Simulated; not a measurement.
A calculation with the program of HgS (ASE script, structure from a CIF):

File run.py:

```python
import json

import ase.io
import numpy as np
import spglib

import dft as az

atoms = ase.io.read("HgS.cif")
cell, frac, numbers = spglib.find_primitive((atoms.cell[:], atoms.get_scaled_positions(), atoms.numbers), symprec=1e-5)
atoms = ase.Atoms(numbers, cell=cell, scaled_positions=frac, pbc=True)

calculation = (
    az.Crystal.from_ase(atoms)
    .calculation()
    .kpoints(4, 4, 4)
    .functional(exchange="pbe", correlation="pbe", exact_fraction=0.25, screening=0.3)
    .pseudopotentials(kind="paw", core="large")
    .occupations(method="gaussian", width=0.02)
    .forces()
    .stress()
    .band_table(publish=True)
)
outcome = calculation.run(threads=2, events_out="events.jsonl")

report = outcome.report
for line in open("events.jsonl"):
    event = json.loads(line)
    if event["event"] == "scf_iter":
        d = event["data"]
        print(f"SCF {d['iter']:3d}  HF = {d['harris_foulkes_ev']:.6f} eV  dr2 = {d['dr2_ev']:.2e} eV")
    elif event["event"] in ("relax_step", "md_step"):
        d = event["data"]
        print(f"{event['event']} {d['step']:3d}  E = {d['lagrangian_ev']:.6f} eV")
np.set_printoptions(precision=5, suppress=True, linewidth=110)
print("converged:", report["converged"], "after", report["n_iterations"], "iterations")
print(f"free energy {report['free_energy_ev']:.6f} eV, Fermi level {report['fermi_energy_ev']:.4f} eV")
for key in ("band_edges_ev", "magnetization_mub", "site_moments_mub", "site_moments_nc_mub", "forces_ev_ang",
                "stress_gpa"):
    if report.get(key) is not None:
        print(key, np.array(report[key]), sep="\n")
```

File HgS.cif:

```cif
data_HgS
_cell_length_a 5.85170000
_cell_length_b 5.85170000
_cell_length_c 5.85170000
_cell_angle_alpha 90.00000000
_cell_angle_beta 90.00000000
_cell_angle_gamma 90.00000000
_space_group_name_H-M_alt 'F-43m'
_space_group_name_Hall 'F -4 2 3'
_space_group_IT_number 216
loop_
_space_group_symop_operation_xyz
'x,y,z'
'y,-x,-z'
'-x,-y,z'
'-y,x,-z'
'x,-y,-z'
'y,x,z'
'-x,y,-z'
'-y,-x,z'
'z,x,y'
'-z,y,-x'
'z,-x,-y'
'-z,-y,x'
'-z,x,-y'
'z,y,x'
'-z,-x,y'
'z,-y,-x'
'y,z,x'
'-x,-z,y'
'-y,z,-x'
'x,-z,-y'
'-y,-z,x'
'x,z,y'
'y,-z,-x'
'-x,z,-y'
'x,y+1/2,z+1/2'
'y,-x+1/2,-z+1/2'
'-x,-y+1/2,z+1/2'
'-y,x+1/2,-z+1/2'
'x,-y+1/2,-z+1/2'
'y,x+1/2,z+1/2'
'-x,y+1/2,-z+1/2'
'-y,-x+1/2,z+1/2'
'z,x+1/2,y+1/2'
'-z,y+1/2,-x+1/2'
'z,-x+1/2,-y+1/2'
'-z,-y+1/2,x+1/2'
'-z,x+1/2,-y+1/2'
'z,y+1/2,x+1/2'
'-z,-x+1/2,y+1/2'
'z,-y+1/2,-x+1/2'
'y,z+1/2,x+1/2'
'-x,-z+1/2,y+1/2'
'-y,z+1/2,-x+1/2'
'x,-z+1/2,-y+1/2'
'-y,-z+1/2,x+1/2'
'x,z+1/2,y+1/2'
'y,-z+1/2,-x+1/2'
'-x,z+1/2,-y+1/2'
'x+1/2,y,z+1/2'
'y+1/2,-x,-z+1/2'
'-x+1/2,-y,z+1/2'
'-y+1/2,x,-z+1/2'
'x+1/2,-y,-z+1/2'
'y+1/2,x,z+1/2'
'-x+1/2,y,-z+1/2'
'-y+1/2,-x,z+1/2'
'z+1/2,x,y+1/2'
'-z+1/2,y,-x+1/2'
'z+1/2,-x,-y+1/2'
'-z+1/2,-y,x+1/2'
'-z+1/2,x,-y+1/2'
'z+1/2,y,x+1/2'
'-z+1/2,-x,y+1/2'
'z+1/2,-y,-x+1/2'
'y+1/2,z,x+1/2'
'-x+1/2,-z,y+1/2'
'-y+1/2,z,-x+1/2'
'x+1/2,-z,-y+1/2'
'-y+1/2,-z,x+1/2'
'x+1/2,z,y+1/2'
'y+1/2,-z,-x+1/2'
'-x+1/2,z,-y+1/2'
'x+1/2,y+1/2,z'
'y+1/2,-x+1/2,-z'
'-x+1/2,-y+1/2,z'
'-y+1/2,x+1/2,-z'
'x+1/2,-y+1/2,-z'
'y+1/2,x+1/2,z'
'-x+1/2,y+1/2,-z'
'-y+1/2,-x+1/2,z'
'z+1/2,x+1/2,y'
'-z+1/2,y+1/2,-x'
'z+1/2,-x+1/2,-y'
'-z+1/2,-y+1/2,x'
'-z+1/2,x+1/2,-y'
'z+1/2,y+1/2,x'
'-z+1/2,-x+1/2,y'
'z+1/2,-y+1/2,-x'
'y+1/2,z+1/2,x'
'-x+1/2,-z+1/2,y'
'-y+1/2,z+1/2,-x'
'x+1/2,-z+1/2,-y'
'-y+1/2,-z+1/2,x'
'x+1/2,z+1/2,y'
'y+1/2,-z+1/2,-x'
'-x+1/2,z+1/2,-y'
loop_
_atom_site_label
_atom_site_type_symbol
_atom_site_symmetry_multiplicity
_atom_site_Wyckoff_symbol
_atom_site_fract_x
_atom_site_fract_y
_atom_site_fract_z
_atom_site_occupancy
Hg1 Hg 4 a 0.0000000000 0.0000000000 0.0000000000 1
S1 S 4 c 0.2500000000 0.2500000000 0.2500000000 1
```

Potentials or basis: built-in PAW large core.

Run with:

```console
$ python run.py
```

Measurements of this composition are mostly on another form, of space group No. 152.

Write the same calculation in another form: native input, structure typed inline.

As run:

input.yaml

```yaml
crystal:
  lattice:
    - [0.0, 2.92585, 2.92585]
    - [2.92585, 0.0, 2.92585]
    - [2.92585, 2.92585, 0.0]
  atoms:
    - { symbol: Hg, position: [0.0, 0.0, 0.0] }
    - { symbol: S, position: [0.25, 0.25, 0.25] }
hamiltonian:
  xc: { exchange: pbe, correlation: pbe, exx: { coeff: 0.25, omega: 0.3 } }
  pseudopotentials: { kind: paw, core: large }
kpoints:
  mp_grid: { grid: [4, 4, 4] }
scf:
  occupations: { method: gaussian, width: 0.02 }
output:
  forces: true
  stress: true
  eigenvalues: true
```

Potentials or basis: built-in PAW large core.

The run is started by

```console
$ dft run input.yaml --threads 2 --pin off --max-ram 5120MiB --backend cpu --events-out ev --progress --plain --runs-dir out
```

Both were run:

|  | ASE script, structure from a CIF | native input, structure typed inline |
| --- | --- | --- |
| Pressure | 2.7 GPa | 2.7 GPa |
| Band gap on the k mesh | 0.29 eV, direct | 0.29 eV, direct |

Keys that steer only the numerical path or the files written may differ.

Caveat: the k mesh is coarse (spacing up to 0.46 Å⁻¹), so the values aren't converged, least of all with exact exchange; spin-orbit coupling is left out, which moves the levels of the heavy elements; this set keeps more shells in the core, which shifts pressures and gaps; the PAW data sets come from PBE, with cores solved anew for the run's functional, which leaves a small shift of forces and pressure; the thresholds are loose for stress.

Run times: of two timed runs behind this (inputs of 2 atoms), the shorter took 7.5 s of wall time and the longer 8.5 s, on 2 threads of Arm Neoverse V2. The hosts were shared, so the times are rough. The program was a development build.
